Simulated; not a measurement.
Geometry optimisation: input, command and trajectory.

```yaml
crystal:
  lattice:
    - [2.716, -4.699, 0.0]
    - [2.716, 4.699, 0.0]
    - [-0.02055, 0.0, 3.09893]
  atoms:
    - { symbol: "Y", position: [0.0, 0.0, 0.0] }
    - { symbol: B, position: [0.668, 0.332, 0.0] }
    - { symbol: B, position: [0.332, 0.668, 0.0] }
    - { symbol: Ir, position: [0.0, 0.5, 0.5] }
    - { symbol: Ir, position: [0.5, 0.0, 0.5] }
    - { symbol: Ir, position: [0.5, 0.5, 0.5] }
basis:
  ecutwfc: 420
kpoints:
  mp_grid: { grid: [4, 4, 6] }
hamiltonian:
  xc: pbe
scf:
  occupations: { method: gaussian, width: 0.1 }
  lower_state_search: "off"
output:
  forces: true
  stress: true
  eigenvalues: true
relax:
  adjacent_minimum: "off"
  f_tol: 0.04
  max_steps: 70
  cell: { stress_tol: 0.4 }
```

```bash
dft run input.yaml --threads 1 --pin off --max-ram 2560MiB --backend cpu --events-out ev --progress --plain --runs-dir out
```

Theory: DFT PBE, scalar-relativistic, plane waves, PAW.

Of 6 frames 6 are shown, positions in Å and forces in eV/Å; the SCF threshold varies from step to step. Steps run on the plane waves of an earlier cell, with a Pulay correction in the pressure. The basis is chosen afresh for the last frame, the zero of the energies, and at times for earlier ones too; energy and pressure can step there, also at an unchanged geometry. Where two frames share a geometry here, they differ by under 2 meV/atom and 0.3 GPa.

```xyz
6
Lattice="2.7160 -4.6990 0.0000 2.7160 4.6990 0.0000 -0.0205 0.0000 3.0989" Properties=species:S:1:pos:R:3:forces:R:3 pbc="T T T" step=1 free_energy_over_end_meV_per_atom=9.66 pressure_GPa=7.40
Y     0.0000    0.0000    0.0000    0.0000    0.0000    0.0000
B     2.7160   -1.5789    0.0000    0.0000    0.1281    0.0000
B     2.7160    1.5789    0.0000    0.0000   -0.1281    0.0000
Ir    1.3477    2.3495    1.5495    0.0000    0.0000    0.0000
Ir    1.3477   -2.3495    1.5495    0.0000    0.0000    0.0000
Ir    2.7057    0.0000    1.5495    0.0000    0.0000    0.0000
6
Lattice="2.7629 -4.8028 0.0069 2.7629 4.8028 0.0069 -0.0130 0.0000 3.1273" Properties=species:S:1:pos:R:3:forces:R:3 pbc="T T T" step=2 free_energy_over_end_meV_per_atom=6.13 pressure_GPa=-4.75
Y     0.0000    0.0000    0.0000    0.0000    0.0000    0.0000
B     2.7629   -1.6042    0.0069    0.0000    0.0356    0.0000
B     2.7629    1.6042    0.0069    0.0000   -0.0356    0.0000
Ir    1.3750    2.4014    1.5671    0.0000    0.0000    0.0000
Ir    1.3750   -2.4014    1.5671    0.0000    0.0000    0.0000
Ir    2.7564    0.0000    1.5706    0.0000    0.0000    0.0000
6
Lattice="2.7408 -4.7497 0.0067 2.7408 4.7497 0.0067 -0.0130 0.0000 3.1267" Properties=species:S:1:pos:R:3:forces:R:3 pbc="T T T" step=3 free_energy_over_end_meV_per_atom=1.04 pressure_GPa=-0.13
Y     0.0000    0.0000    0.0000    0.0000    0.0000    0.0000
B     2.7408   -1.5884    0.0067    0.0000    0.0484    0.0000
B     2.7408    1.5884    0.0067    0.0000   -0.0484    0.0000
Ir    1.3639    2.3749    1.5667    0.0000    0.0000    0.0000
Ir    1.3639   -2.3749    1.5667    0.0000    0.0000    0.0000
Ir    2.7343    0.0000    1.5701    0.0000    0.0000    0.0000
6
Lattice="2.7345 -4.7385 0.0079 2.7345 4.7385 0.0079 -0.0116 0.0000 3.1363" Properties=species:S:1:pos:R:3:forces:R:3 pbc="T T T" step=4 free_energy_over_end_meV_per_atom=0.69 pressure_GPa=0.30
Y     0.0000    0.0000    0.0000    0.0000    0.0000    0.0000
B     2.7345   -1.5827    0.0079    0.0000    0.0300    0.0000
B     2.7345    1.5827    0.0079    0.0000   -0.0300    0.0000
Ir    1.3614    2.3692    1.5721    0.0000    0.0000    0.0000
Ir    1.3614   -2.3692    1.5721    0.0000    0.0000    0.0000
Ir    2.7287    0.0000    1.5761    0.0000    0.0000    0.0000
6
Lattice="2.7190 -4.7096 0.0087 2.7190 4.7096 0.0087 -0.0107 0.0000 3.1772" Properties=species:S:1:pos:R:3:forces:R:3 pbc="T T T" step=5 free_energy_over_end_meV_per_atom=0.26 pressure_GPa=0.20
Y     0.0000    0.0000    0.0000    0.0000    0.0000    0.0000
B     2.7190   -1.5704    0.0087    0.0000    0.0043    0.0000
B     2.7190    1.5704    0.0087    0.0000   -0.0043    0.0000
Ir    1.3542    2.3548    1.5930    0.0000    0.0000    0.0000
Ir    1.3542   -2.3548    1.5930    0.0000    0.0000    0.0000
Ir    2.7137    0.0000    1.5973    0.0000    0.0000    0.0000
6
Lattice="2.7190 -4.7096 0.0087 2.7190 4.7096 0.0087 -0.0107 0.0000 3.1772" Properties=species:S:1:pos:R:3:forces:R:3 pbc="T T T" step=6 free_energy_over_end_meV_per_atom=0.00 pressure_GPa=0.20
Y     0.0000    0.0000    0.0000    0.0000    0.0000    0.0000
B     2.7190   -1.5704    0.0087    0.0000    0.0043    0.0000
B     2.7190    1.5704    0.0087    0.0000   -0.0043    0.0000
Ir    1.3542    2.3548    1.5930    0.0000    0.0000    0.0000
Ir    1.3542   -2.3548    1.5930    0.0000    0.0000    0.0000
Ir    2.7137    0.0000    1.5973    0.0000    0.0000    0.0000
```

Time: 37 s on 1 thread of Arm Neoverse V1 (shared host), peak memory 0.41 GiB.

The k mesh is coarse. Spin–orbit coupling is left out, which can shift energies with elements as heavy as these.